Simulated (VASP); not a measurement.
A run of VASP 6.6.1 is set up as follows.

File INCAR:

```
SYSTEM = La2Bi2S4OF
ALGO     = Normal         ! electronic algorithm
EDIFF    = 1E-7           ! SCF threshold, eV
EDIFFG   = -0.005         ! ionic threshold
ENCUT    = 600            ! plane-wave cutoff, eV
GGA      = PE             ! functional
IBRION   = 2              ! ionic algorithm
ISIF     = 3              ! what is computed and relaxed
ISMEAR   = 0              ! smearing method
IVDW     = 12             ! dispersion correction
KPAR     = 4            
LASPH    = .True.         ! aspherical terms in the spheres
LCHARG   = .False.        ! write CHGCAR
LREAL    = .False.        ! projectors in reciprocal space
LWAVE    = .False.        ! write WAVECAR
NELM     = 80             ! most SCF steps
NSW      = 90             ! ionic steps
PREC     = Accurate       ! precision mode
SIGMA    = 0.03           ! smearing width, eV
```

KPOINTS

```
k-points
0
Gamma
  8 8 2
  0 0 0
```

POSCAR

```
La2Bi2S4OF                              
1.0
    4.0515519054     -0.0000000000     -0.0000000000
    0.0000000000      4.0515519054     -0.0000000000
   -0.0000000000      0.0000000000     13.1294088066
  La              Bi              S               O               F             
     2     2     4     1     1
Direct
     0.5000000000000000    1.0000000000000000    0.1076432643061155
     0.0000000000000000    0.5000000000000000    0.8923567356938843
     0.5000000000000000    0.0000000000000000    0.6142989936032244
     0.0000000000000000    0.5000000000000000    0.3857010063967756
     0.5000000000000000    1.0000000000000000    0.3807831692250743
     1.0000000000000000    0.5000000000000000    0.6192168307749260
     0.5000000000000000    1.0000000000000000    0.8137739417996767
     1.0000000000000000    0.5000000000000000    0.1862260582003232
     0.5000000000000000    0.5000000000000000    0.0000000000000000
     0.0000000000000000    0.0000000000000000    0.0000000000000000
```

Potentials or basis: VASP PAW PBE potentials, release 64 (La, Bi_d, S, O, F).

Run with:

```bash
$ cat potpaw_PBE.64/La/POTCAR potpaw_PBE.64/Bi_d/POTCAR potpaw_PBE.64/S/POTCAR potpaw_PBE.64/O/POTCAR potpaw_PBE.64/F/POTCAR > POTCAR
$ mpirun -np 4 vasp_std > vasp.out
```

Estimate the dispersion energy per atom.

-0.345 eV.

Estimate the space group after relaxing (to 0.05 Å).

P-4m2 (No. 115).

Predict the relaxed volume.

21.56 Å³/atom.

Forces on the atoms (eV/Å):
```
La   0.000  0.000 -0.001
La   0.000  0.000  0.001
Bi   0.000  0.000 -0.001
Bi   0.000  0.000  0.001
S    0.000  0.000 -0.005
S    0.000  0.000  0.005
S    0.000  0.000 -0.001
S    0.000  0.000  0.001
O    0.000  0.000  0.000
F    0.000  0.000  0.000
```

Caveat: an odd number of electrons without spin polarisation forces a metal; a magnetic or distorted state may lie lower; pairwise dispersion overbinds metals, which lowers pressure and volume.

Time and hardware: the PBE+D3(BJ) cell relaxation behind this (10 atoms in its input) took 8.7 min (wall time) on 4 MPI ranks of Intel Xeon Platinum 8559C (Emerald Rapids). The host was shared, so the time is rough.
